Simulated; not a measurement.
The system is Li2FeS2.

```
Fe S Li
1.0
     3.80559    0.00000    0.00000
    -1.90279    3.29573    0.00000
     0.00000    0.00000    6.08492
Fe S Li
1 2 2
Direct
  0.00000 0.00000 0.00000
  0.66667 0.33333 0.22407
  0.33333 0.66667 0.77593
  0.66667 0.33333 0.64084
  0.33333 0.66667 0.35916
```

The cell comes from a database or a generator and needn't be the stable form of this composition.

* Program: an electronic-structure code
* Task: relaxation of cell and atoms
* Functional: revPBE
* Dispersion: D4
* Potentials or basis: built-in PAW
* Cutoff: 420 eV (not typed: the program's choice for these potentials)
* k mesh: 6 × 6 × 4
* Occupations: fermi-dirac, width 0.05 eV
* Spin: collinear spin, ferromagnetic start
* Starting moments: [3.0, 0.0, 0.0, 0.0, 0.0] μB

At the start: volume 15.26 Å³/atom.

Q: How do energy, volume and symmetry change on relaxing?

A: It ends after 6 steps and the volume is 14.68 Å³/atom (-3.8 %); space group P-3m1 (No. 164, to 0.05 Å); moment 4.00 μB per cell.

Step by step:
```tsv
step	energy change (eV)	largest force (eV/Å)	volume (Å³)
1	0.0000	0.0533	76.32
2	-0.0201	0.0075	74.45
3	-0.0231	0.0304	73.27
4	-0.0231	0.0171	73.39
5	-0.0232	0.0008	73.40
6	-0.0226	0.0008	73.40
```

Final structure:
```xyz
5
Lattice="3.7480 0.0000 0.0000 -1.8740 3.2459 0.0000 0.0000 0.0000 6.0331" Properties=species:S:1:pos:R:3 pbc="T T T"
Fe    0.0000    0.0000    0.0000
S     1.8740    1.0820    1.3653
S     0.0000    2.1639    4.6679
Li    1.8740    1.0820    3.8374
Li    0.0000    2.1639    2.1958
```

Caveat: the plane-wave basis is chosen anew once the cell has moved, so the energies of steps on either side of that aren't comparable; a cell with one magnetic atom can't hold antiferromagnetic order, which such compounds often take; pairwise dispersion overbinds metals, which lowers pressure and volume; the PAW data sets come from PBE, with cores solved anew for the run's functional, which leaves a small shift of forces and pressure.

Timing: the revPBE+D4 cell relaxation behind this (5 atoms in its input) needed 22 s (wall time) on 2 threads of Arm Neoverse V2, with a peak memory of 0.41 GiB. Launch command: `dft run input.yaml --threads 2 --pin off --max-ram 5632MiB --backend cpu --events-out ev --progress --plain --runs-dir out`. The host was shared, and the program was a development build.
